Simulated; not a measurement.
## YHSe: the change of energy above lowest point with volume scale

Results calculated with an electronic-structure code, not measured. Free energy against uniform scaling of the volume at fixed shape and fractions; periodic cell, basis, potentials, k mesh and filling as listed.

The cell before it is scaled or strained (space group P-6m2, No. 187):
```
CELL_PARAMETERS angstrom
3.84090 0.00000 0.00000
-1.92050 3.32630 0.00000
0.00000 0.00000 3.91550
ATOMIC_POSITIONS crystal
Y 0.00000 0.00000 0.00000
H 0.33333 0.66667 0.00000
Se 0.66667 0.33333 0.50000
```

Settings of every row: functional PBEsol; dispersion none; potentials PAW; wave cutoff 550 eV; density cutoff 2200 eV; k mesh 6x6x6; k shift 0x0x0; occupations fixed; smearing width 0 eV; spin none.

Limits: the cell comes from a prototype or a list of computed structures and needn't be the stable phase.

| row | volume scale | V (Å³/atom) | energy above lowest point (meV/atom) |
| --- | --- | --- | --- |
| 1 | 0.94 | 15.674 | 2 |
| 2 | 0.96 | 16.008 | 0 |
| 3 | 0.98 | 16.341 | 1.9 |
| 4 | 1 | 16.675 | 7.3 |
| 5 | 1.02 | 17.008 | 15.9 |
| 6 | 1.04 | 17.342 | ? |
| 7 | 1.06 | 17.675 | 41.3 |

Question: what energy above lowest point should row 6 give?

Worked fit of energy above lowest point. Take u = (V_r/V)^(2/3) − 1 with V_r = 16.508 Å³ an atom, which is twice the finite (Eulerian) strain; such expansions in the strain, on which the Birch-Murnaghan equation of state is built, carry the rest volume and the bulk modulus. The shown rows have u = 0.03517, 0.02072, 0.0068, -0.00669, -0.0197, -0.04452. Least squares give energy above lowest point = 4.19 − 402.7 × u + 9679 × u² meV/atom; a straight line predicts inner rows, each left out in turn, worse (root mean square 6.1 against 0.02 meV/atom). All shown rows lie on it to the printed digit. Its lowest point lies at u = 0.0208, or V = 16.01 Å³ an atom, and the curvature there gives the bulk modulus at fixed shape and fractions, B = (4/9)(1 + u)² E″(u)/V = 89.7 GPa. Letting shape and atoms relax would as a rule lower it, by much in layered, chain or molecular crystals. The withheld row has u = -0.03232, so the fit gives 4.19 − 402.7 × (-0.03232) + 9679 × (-0.03232)² = 27.3 meV/atom.

The calculation gave 27.3 meV/atom. The fit meets it to the printed digit.

Time and hardware: 7 timed runs behind this (inputs of 3 atoms) took 2.7 to 2.8 s of wall time each (median 2.7 s), on one thread of Arm Neoverse V1. The hosts were shared with other jobs. The program was a development build.
